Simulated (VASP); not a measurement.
# La8H15 (a cell with a defect) in VASP: notebook

The runs below take La8H15 (a cell with a defect) through single point, with PBE+D3(BJ).

Program: VASP 6.6.1. These are calculated values, not measurements. Logs are shortened: lines on timing, memory, paths and dates and some standing lists are left out, and cuts for length are marked.

## (1) The structure

The cell holds a defect, 23 atoms: a = 8.064 Å, b = 8.064 Å, c = 8.064 Å, α = 60.00°, β = 60.00°, γ = 60.00°.

## (2) Single point, PBE+D3(BJ)

File INCAR:

```
SYSTEM = La8H15
PREC = Accurate ; ENCUT = 520
EDIFF = 1E-6 ; ISMEAR = -1
SIGMA = 0.05 ; LREAL = Auto
LASPH = .True. ; NELM = 60
ALGO = Fast ; ISIF = 2
LWAVE = .False. ; LCHARG = .False.
GGA = PE ; IVDW = 12
NBANDS = 68
```

File KPOINTS:

```
Automatic mesh
0
Gamma
  2 2 2
  0 0 0
```

File POSCAR:

```
La8H15
1.0
    0.0000000000      5.7024600000      5.7024600000
    5.7024600000      0.0000000000      5.7024600000
    5.7024600000      5.7024600000      0.0000000000
La H
8 15
Direct
   -0.0074616920      0.0264710318     -0.0175625958
   -0.0019728328      0.0005699295      0.5028969953
   -0.0046909579      0.5113845603     -0.0017974699
   -0.0073740105      0.4745934211      0.5194687907
    0.5139010182     -0.0068391536     -0.0051030608
    0.5004243783      0.0103201075      0.5089294796
    0.5015905416      0.4961718276      0.0081368392
    0.4843962080      0.5145586291      0.5035633744
    0.1240254206      0.1560116160      0.1085408753
    0.3867804421      0.3715238686      0.3842201436
    0.1815970651      0.0545817068      0.6387681808
    0.1330829151      0.6201884801      0.1211407007
    0.3592572328      0.8689670774      0.3995205578
    0.1139858938      0.6238184924      0.5971808658
    0.3407564455      0.9351841135      0.8752626060
    0.6319027227      0.1092335589      0.1434117907
    0.8669240994      0.3948822087      0.3775212803
    0.6405393462      0.0837971682      0.6119025824
    0.8906331653      0.3671222595      0.8658193131
    0.6221262403      0.6055719812      0.1777390810
    0.9014442890      0.8340523213      0.3586434626
    0.6321043900      0.6408549994      0.5997674688
    0.8917554880      0.8745348499      0.8573668206
```

Potentials or basis: VASP PAW PBE potentials, release 64 (La, H).

Launch:

```bash
$ cat potpaw_PBE.64/La/POTCAR potpaw_PBE.64/H/POTCAR > POTCAR
$ mpirun -np 1 vasp_std > vasp.out
```

OUTCAR:

```text
SYSTEM = La8H15
   PREC = Accurate
   ENCUT = 520
   EDIFF = 1E-6
   ISMEAR = -1
   LREAL = Auto
   LASPH = .True.
   NELM = 60
   ISIF = 2
   GGA = PE
   IVDW = 12
 IVDW          = 12

 ion  position               nearest neighbor table
   1  0.993  0.026  0.982-  19 2.24   4 3.68
   2  0.998  0.001  0.503-
   3  0.995  0.511  0.998-
   4  0.993  0.475  0.519-  19 2.29   1 3.68
   5  0.514  0.993  0.995-
   6  0.500  0.010  0.509-  18 2.10  11 2.14
   7  0.502  0.496  0.008-
   8  0.484  0.515  0.504-  20 2.16
   9  0.124  0.156  0.109-
  10  0.387  0.372  0.384-
  11  0.182  0.055  0.639-   6 2.14
  12  0.133  0.620  0.121-
  13  0.359  0.869  0.400-
  14  0.114  0.624  0.597-
  15  0.341  0.935  0.875-
  16  0.632  0.109  0.143-
  17  0.867  0.395  0.378-
  18  0.641  0.084  0.612-   6 2.10
  19  0.891  0.367  0.866-   1 2.24   4 2.29
  20  0.622  0.606  0.178-   8 2.16
  21  0.901  0.834  0.359-
  22  0.632  0.641  0.600-
  23  0.892  0.875  0.857-

  LATTYP: Found a face centered cubic cell.
 ALAT       =    11.4049200000

  Lattice vectors:

 A1 = (   0.0000000000,   5.7024600000,   5.7024600000)
 A2 = (   5.7024600000,   0.0000000000,   5.7024600000)
 A3 = (   5.7024600000,   5.7024600000,   0.0000000000)

Analysis of symmetry for initial positions (statically):
=====================================================================
 Subroutine PRICEL returns:
 Original cell was already a primitive cell.

 Routine SETGRP: Setting up the symmetry group for a
 face centered cubic supercell.

 Subroutine GETGRP returns: Found  1 space group operations
 (whereof  1 operations were pure point group operations)
 out of a pool of 48 trial point group operations.

The static configuration has the point symmetry C_1 .

Analysis of symmetry for dynamics (positions and initial velocities):
=====================================================================
 Subroutine PRICEL returns:
 Original cell was already a primitive cell.

 Routine SETGRP: Setting up the symmetry group for a
 face centered cubic supercell.

 Subroutine GETGRP returns: Found  1 space group operations
 (whereof  1 operations were pure point group operations)
 out of a pool of 48 trial point group operations.

The dynamic configuration has the point symmetry C_1 .

 Subroutine INISYM returns: Found  1 space group operations
 (whereof  1 operations are pure point group operations),
 and found     1 'primitive' translations

----------------------------------------------------------------------------------------

                                     Primitive cell

  volume of cell :     370.8658

  direct lattice vectors                    reciprocal lattice vectors
     0.000000000  5.702460000  5.702460000    -0.087681457  0.087681457  0.087681457
     5.702460000  0.000000000  5.702460000     0.087681457 -0.087681457  0.087681457
     5.702460000  5.702460000  0.000000000     0.087681457  0.087681457 -0.087681457

  length of vectors
     8.064496271  8.064496271  8.064496271     0.151868738  0.151868738  0.151868738

  position of ions in fractional coordinates (direct lattice)
     0.992538308  0.026471032  0.982437404
     0.998027167  0.000569930  0.502896995
     0.995309042  0.511384560  0.998202530
     0.992625989  0.474593421  0.519468791
     0.513901018  0.993160846  0.994896939
     0.500424378  0.010320108  0.508929480
[... 15 lines left out ...]
     0.632104390  0.640854999  0.599767469
     0.891755488  0.874534850  0.857366821

  ion indices of the primitive-cell ions
   primitive index   ion index
                 1           1
                 2           2
                 3           3
                 4           4
                 5           5
                 6           6
[... 15 lines left out ...]
                22          22
                23          23

----------------------------------------------------------------------------------------

 KPOINTS: Automatic mesh

Automatic generation of k-mesh.
 Grid dimensions read from file:
 generate k-points for:    2    2    2

 Generating k-lattice:

  Cartesian coordinates                     Fractional coordinates (reciprocal lattice)
    -0.043840728  0.043840728  0.043840728     0.500000000  0.000000000  0.000000000
     0.043840728 -0.043840728  0.043840728     0.000000000  0.500000000  0.000000000
     0.043840728  0.043840728 -0.043840728     0.000000000  0.000000000  0.500000000

  Length of vectors
     0.075934369  0.075934369  0.075934369

  Shift w.r.t. Gamma in fractional coordinates (k-lattice)
     0.000000000  0.000000000  0.000000000

 Subroutine IBZKPT returns following result:
 ===========================================

 Found      8 irreducible k-points:

 Following reciprocal coordinates:
            Coordinates               Weight
  0.000000  0.000000  0.000000      1.000000
  0.500000  0.000000  0.000000      1.000000
  0.000000  0.500000  0.000000      1.000000
  0.000000  0.000000  0.500000      1.000000
  0.500000  0.500000  0.500000      1.000000
  0.500000  0.500000  0.000000      1.000000
  0.000000  0.500000  0.500000      1.000000
  0.500000  0.000000  0.500000      1.000000
   k-points           NKPTS =      8   k-points in BZ     NKDIM =      8   number of bands    NBANDS=     68
   number of dos      NEDOS =    301   number of ions     NIONS =     23
   total plane-waves  NPLWV = 216000
   dimension x,y,z NGX =    60 NGY =   60 NGZ =   60
   dimension x,y,z NGXF=   120 NGYF=  120 NGZF=  120
   ions per type =               8  15
   NGX,Y,Z   is equivalent  to a cutoff of  12.37, 12.37, 12.37 a.u.
   NGXF,Y,Z  is equivalent  to a cutoff of  24.74, 24.74, 24.74 a.u.
 SYSTEM =  La8H15
   PREC   = accura    normal or accurate (medium, high low for compatibility)
   ISTART =      0    job   : 0-new  1-cont  2-samecut
   ICHARG =      2    charge: 1-file 2-atom 10-const
   ISPIN  =      1    spin polarized calculation?
   LNONCOLLINEAR =      F non collinear calculations
   LSORBIT =      F    spin-orbit coupling
   LASPH  =      T    aspherical Exc in radial PAW
   ENCUT  =  520.0 eV  38.22 Ry    6.18 a.u.  14.99 14.99 14.99*2*pi/ulx,y,z
   NELM   =     60;   NELMIN=  2; NELMDL= -5     # of ELM steps
   EDIFF  = 0.1E-05   stopping-criterion for ELM
   LREAL  =      T    real-space projection
   EDIFFG = 0.1E-04   stopping-criterion for IOM
   NSW    =      0    number of steps for IOM
   IBRION =     -1    ionic relax: 0-MD 1-quasi-New 2-CG
   NFREE  =      0    steps in history (QN), initial steepest desc. (CG)
   ISIF   =      2    stress and relaxation
   ISYM   =      2    0-nonsym 1-usesym 2-fastsym
   POTIM  = 0.5000    time-step for ionic-motion
   TEBEG  =    0.0;   TEEND  =   0.0 temperature during run
   PSTRESS=    0.0 pullay stress
   NELECT =     103.0000    total number of electrons
   NUPDOWN=      -1.0000    fix difference up-down
   EMIN   =  10.00;   EMAX   =-10.00  energy-range for DOS
   EFERMI =   0.00;   METHOD = LEGACY
   ISMEAR =    -1;   SIGMA  =   0.05  broadening in eV -4-tet -1-fermi 0-gaus
   EFERMI_NEDOS =   21; number of points for ismear=-14 and -15
   IALGO  =     68    algorithm
   IMIX   =      4    mixing-type and parameters
     AMIX     =   0.40;   BMIX     =  1.00
     AMIX_MAG =   1.60;   BMIX_MAG =  1.00
  volume/ion in A,a.u.               =      16.12       108.81
  Fermi-wavevector in a.u.,A,eV,Ry     =   1.068108  2.018431 15.522258  1.140854
  Thomas-Fermi vector in A             =   2.203745
   LORBIT       =      0    0 simple, 1 ext, 2 COOP (PROOUT), +10 PAW based schemes
   GGA     = PE    functional components
   LHFCALC =     F    Hartree Fock is set to
   AEXX    =    0.0000 exact exchange contribution
   IVDW    =    12    specifies the selected vdW correction
   LEPSILON=     F    determine dielectric tensor
   LRPA    =     F    only Hartree local field effects (RPA)
 non-spin polarized calculation
 RMM-DIIS sequential band-by-band and
  energy-cutoff  :      520.00
  volume of cell :      370.87
 maximum number of plane-waves:     10002
 NGX is ok and might be reduce to    60
   NGX = 29   NGY = 29   NGZ = 29

 number of electron     102.9999999 magnetization

 Free energy of the ion-electron system (eV)
  ---------------------------------------------------
  ext. energy  EPLUGINS =         0.00000000
  ---------------------------------------------------
  free energy    TOTEN  =      -102.11704580 eV

  energy without entropy =     -102.09160640  energy(sigma->0) =     -102.10432610

 E-fermi :   6.1532     XC(G=0):  -9.2669

 val. band max:        6.0290995499   @ k =   0.0000   0.0000   0.5000
 cond. band min:       6.2702013352   @ k =   0.0000   0.0000   0.5000
 fundamental gap:      0.2411017853
 Fermi energy:         6.1531516136

 k-point     1 :       0.0000    0.0000    0.0000
  band No.  band energies     occupation
      1     -26.9724      2.00000
      2     -26.8270      2.00000
      3     -26.7068      2.00000
      4     -26.6624      2.00000
      5     -26.5565      2.00000
      6     -26.5021      2.00000
[... 55 lines left out ...]
     62       7.4174      0.00000
     63       7.4758      0.00000

 k-point     2 :       0.5000    0.0000    0.0000
  band No.  band energies     occupation
      1     -26.9703      2.00000
      2     -26.8229      2.00000
      3     -26.7091      2.00000
      4     -26.6617      2.00000
      5     -26.5576      2.00000
      6     -26.5033      2.00000
[... 55 lines left out ...]
     62       7.6290      0.00000
     63       7.6474      0.00000

 k-point     3 :       0.0000    0.5000    0.0000
  band No.  band energies     occupation
      1     -26.9698      2.00000
      2     -26.8259      2.00000
      3     -26.7013      2.00000
      4     -26.6670      2.00000
      5     -26.5588      2.00000
      6     -26.4984      2.00000
[... 319 lines left out ...]
     62       7.5995      0.00000
     63       7.6255      0.00000

 k-point     8 :       0.5000    0.0000    0.5000
  band No.  band energies     occupation
      1     -26.9698      2.00000
      2     -26.8233      2.00000
      3     -26.7022      2.00000
      4     -26.6666      2.00000
      5     -26.5575      2.00000
      6     -26.5013      2.00000
[... 55 lines left out ...]
     62       7.5789      0.00000
     63       7.6136      0.00000
 [bands above 63 left out]

------------------------ aborting loop because EDIFF is reached ----------------------------------------

 Edisp (eV)   -4.13078

 E8    (eV) :    -2.0019

  FORCE on cell =-STRESS in cart. coord.  units (eV):
  Direction    XX          YY          ZZ          XY          YZ          ZX
  --------------------------------------------------------------------------------------
  -------------------------------------------------------------------------------------
  Total      -5.86015    -5.34457    -5.23490     0.61717     1.20827    -0.01118
  in kB     -25.31644   -23.08906   -22.61529     2.66624     5.21983    -0.04831
  external pressure =      -23.67 kB  Pullay stress =        0.00 kB

 VOLUME and BASIS-vectors are now :
 -----------------------------------------------------------------------------
  energy-cutoff  :      520.00
  volume of cell :      370.87
      direct lattice vectors                 reciprocal lattice vectors
     0.000000000  5.702460000  5.702460000    -0.087681457  0.087681457  0.087681457
     5.702460000  0.000000000  5.702460000     0.087681457 -0.087681457  0.087681457
     5.702460000  5.702460000  0.000000000     0.087681457  0.087681457 -0.087681457

 POSITION                                       TOTAL-FORCE (eV/Angst)
 -----------------------------------------------------------------------------------
      5.75326     11.26222      5.81086        -0.396855      1.323739     -0.849441
      2.87100      8.55896      5.69446        -0.542565     -0.263671      0.202650
      8.60836     11.36792      8.59186         0.041034     -0.028211     -0.330729
      5.66860      8.62266      8.36676        -0.178473     -0.564250      1.131825
     11.33682      8.60386      8.59396         0.357032      0.066148     -0.290839
      2.96100      5.75580      2.91250        -1.604302     -0.171157     -0.429995
[... 15 lines left out ...]
      7.07460      7.02470      7.25900         0.219798      0.240013     -0.323836
      9.87610      9.97430     10.07220         0.335230      0.006697     -0.139270
 -----------------------------------------------------------------------------------
    total drift:                                0.001775      0.001801      0.000768

  FREE ENERGIE OF THE ION-ELECTRON SYSTEM (eV)
  ---------------------------------------------------
  free  energy   TOTEN  =      -106.2478279738 eV

  energy  without entropy=     -106.2223885745  energy(sigma->0) =     -106.23510827
```

Wall time 21 min (1 thread of Intel Xeon 6975P-C (Granite Rapids), shared host); peak memory 0.54 GiB.

What came out:

* Free energy: -106.2478 eV
* Pressure: -2.4 GPa
* Largest force: 1.670 eV/Å
* Band gap on the k mesh: none (metal or under the smearing width)
* Dispersion energy per atom: -0.180 eV

Forces on the atoms (eV/Å):
```
La  -0.397  1.324 -0.849
La  -0.543 -0.264  0.203
La   0.041 -0.028 -0.331
La  -0.178 -0.564  1.132
La   0.357  0.066 -0.291
La  -1.604 -0.171 -0.430
La   0.290  0.048  0.231
La  -0.133  0.653 -0.233
H   -0.197  0.251 -0.314
H   -0.019 -0.336 -0.077
H    0.693 -1.064 -0.447
H    0.047 -0.022 -0.004
H   -0.215 -0.154  0.337
H    0.509  0.459  0.240
H   -0.512  0.435 -0.041
H    0.088 -0.391  0.131
H   -0.379 -0.178 -0.326
H    1.030  0.704  0.688
H    0.635 -0.139 -0.004
H   -0.593 -0.778  0.635
H    0.524 -0.098  0.215
H    0.220  0.240 -0.324
H    0.335  0.007 -0.139
```

Stress tensor (GPa, compression positive):
```
-2.53  0.27  0.00
 0.27 -2.31  0.52
 0.00  0.52 -2.26
```

Caveat: the k mesh is coarse (spacing up to 0.48 Å⁻¹), so the values aren't converged.

## (3) Single point, PBE+D3(BJ)

File INCAR:

```
SYSTEM = La8H15
PREC     = Accurate       ! precision mode
ENCUT    = 520            ! plane-wave cutoff, eV
EDIFF    = 1E-7           ! SCF threshold, eV
ISMEAR   = -1             ! smearing method
SIGMA    = 0.05           ! smearing width, eV
LREAL    = Auto         
LASPH    = .TRUE.         ! aspherical terms in the spheres
NELM     = 80             ! most SCF steps
ALGO     = Fast           ! electronic algorithm
ISIF     = 2              ! what is computed and relaxed
LWAVE    = .FALSE.        ! write WAVECAR
LCHARG   = .FALSE.        ! write CHGCAR
GGA      = PE             ! functional
IVDW     = 12             ! dispersion correction
NBANDS   = 68             ! bands
```

File KPOINTS:

```
regular mesh
0
G
  2 2 2
  0 0 0
```

File POSCAR:

```
La8H15
1.0
    0.0000000000      5.7024600000      5.7024600000
    5.7024600000      0.0000000000      5.7024600000
    5.7024600000      5.7024600000      0.0000000000
La H
8 15
Direct
   -0.0101009038      0.0301273485     -0.0186235414
   -0.0036913893      0.0018676150      0.5015116283
    0.0035072583      0.5002402472      0.0015431936
   -0.0037878389      0.4825812018      0.5210558250
    0.5180571192     -0.0105743837     -0.0062429197
    0.5039754773      0.0044016091      0.5069566468
    0.4880963654      0.5109461531      0.0067953129
    0.4770309656      0.5176800889      0.5020727896
    0.0786678030      0.1465157143      0.1383613388
    0.3757062741      0.3737071369      0.3456490708
    0.0866292793      0.1343104555      0.6261683554
    0.1335739313      0.5950940471      0.1637012798
    0.3612476019      0.9008743595      0.4017915075
    0.1233941141      0.6427313826      0.6236694339
    0.3857984098      0.9046095895      0.8498612879
    0.6463263223      0.1848938879      0.0465676217
    0.8981036255      0.3423434798      0.3620367350
    0.5760847073      0.2057357702      0.6521571392
    0.8506416529      0.4194943936      0.8872574292
    0.6210740628      0.6423455842      0.1245690456
    0.8884674334      0.8942368732      0.3666750841
    0.6411005075      0.6337703377      0.5588377648
    0.8459945357      0.8768934811      0.8562006573
```

Potentials or basis: VASP PAW PBE potentials, release 64 (La, H).

Launch:

```bash
$ cat potpaw_PBE.64/La/POTCAR potpaw_PBE.64/H/POTCAR > POTCAR
$ mpirun -np 1 vasp_std > vasp.out
```

Run time: 24 min. Hardware: 1 thread of Intel Xeon 6975P-C (Granite Rapids), shared host; peak memory 0.55 GiB.

The run converged. Its results:

```yaml
Free_energy: -105.7674 eV
Pressure: -1.8 GPa
Largest_force: 1.709 eV/Å
Band_gap_on_the_k_mesh: none (metal or under the smearing width)
Dispersion_energy_per_atom: -0.180 eV
```

Forces in eV/Å, atoms in the order of the input:
```
La  -0.037  0.946 -0.332
La  -0.066 -0.077  0.122
La   0.667 -0.259 -0.098
La   0.048 -0.939  0.839
La   1.252 -0.660 -0.284
La  -0.247 -0.519  0.201
La   0.246 -0.345  0.882
La  -0.290 -0.658  0.970
H   -0.395  0.192  0.175
H    0.488  0.476 -0.258
H    0.041  0.477  0.329
H   -0.022 -0.585  0.126
H   -0.472 -0.258 -0.030
H   -0.180  0.024 -0.411
H    0.135  0.219 -0.453
H   -0.229  0.343 -0.813
H    0.742 -0.271  0.322
H   -1.256  0.841 -0.798
H   -0.550  0.023 -0.249
H   -0.214  0.216 -0.287
H   -0.170 -0.350 -0.527
H    0.624  0.459  0.136
H   -0.117  0.707  0.438
```

Stress tensor (GPa, compression positive):
```
-2.16 -0.51  0.26
-0.51 -1.59 -0.86
 0.26 -0.86 -1.74
```

Levels at points of the mesh, in eV from the Fermi level:
```
           k point  band 47  band 48  band 49  band 50  band 51  band 52  band 53  band 54  band 55  band 56
(0.00, 0.00, 0.00)    -2.32    -1.37    -1.28    -1.05     0.59     0.95     0.97     0.99     1.04     1.07
(0.50, 0.00, 0.00)    -2.89    -0.59    -0.43    -0.39    -0.31    -0.26    -0.17     0.21     1.12     1.14
(0.00, 0.50, 0.00)    -2.82    -0.53    -0.50    -0.43    -0.34    -0.23    -0.21     0.18     1.17     1.19
(0.00, 0.00, 0.50)    -2.92    -0.50    -0.46    -0.43    -0.34    -0.25    -0.12     0.21     1.10     1.17
(0.50, 0.50, 0.50)    -2.89    -0.61    -0.43    -0.36    -0.30    -0.25    -0.10     0.21     1.10     1.14
(0.50, 0.50, 0.00)    -3.31    -0.55    -0.53    -0.31     0.09     0.21     0.24     0.43     0.53     0.61
(0.00, 0.50, 0.50)    -3.22    -0.57    -0.55    -0.24     0.21     0.25     0.30     0.34     0.56     0.65
(0.50, 0.00, 0.50)    -3.30    -0.55    -0.53    -0.29     0.17     0.23     0.28     0.38     0.47     0.57
```

Caveat: the k mesh is coarse (spacing up to 0.48 Å⁻¹), so the values aren't converged. Spin-orbit coupling is left out, which matters for the levels of La.
